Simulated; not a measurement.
YbB6:

```
Yb B
1.0
     4.14440    0.00000    0.00000
     0.00000    4.14440    0.00000
     0.00000    0.00000    4.14440
Yb B
1 6
Cartesian
  0.0000 0.0000 0.0000
  2.0722 2.0722 3.2865
  2.0722 2.0722 0.8579
  2.0722 3.2865 2.0722
  3.2865 2.0722 2.0722
  2.0722 0.8579 2.0722
  0.8579 2.0722 2.0722
```

Base run:

```yaml
Program: an electronic-structure code
Functional: PBE
Potentials_or_basis: built-in PAW
Cutoff: "420 eV (not typed: the program's choice for these potentials)"
k_mesh: 6 × 6 × 6
Occupations: fermi-dirac, width 0.05 eV
Spin: collinear spin, ferromagnetic start
Starting_moments: "[2.0, 0.0, 0.0, 0.0, 0.0, 0.0, 0.0] μB"
Fixed_moment: 2 μB
```

Its results: pressure 0.2 GPa; site moments Yb +0.78; B +0.06 μB; largest force 2.451 eV/Å.

Task: The run is repeated on the same cell with these changes: fixed moment from 2 μB to 1 μB; moments at the start from [2.0, 0.0, 0.0, 0.0, 0.0, 0.0, 0.0] to [1.0, 0.0, 0.0, 0.0, 0.0, 0.0, 0.0]. What comes out?

Result: Pressure -0.6 GPa; site moments Yb +0.51; B +0.02 μB; largest force 1.954 eV/Å.

Caveats: the total moment is fixed, so each spin has its own Fermi level; forces of over 1 eV/Å show positions far from the minimum, so gaps and moduli don't describe the material at rest; the thresholds are loose for stress.

Time and hardware: of two timed runs behind this (PBE single point; inputs of 7 atoms), the shorter took 3.2 s of wall time and the longer 4.1 s, on 4 threads of Arm Neoverse V1. Launch command: `dft run input.yaml --threads 4 --pin off --max-ram 11264MiB --backend cpu --events-out ev --progress --plain --runs-dir out`. The hosts were shared with other jobs. The program was a development build.
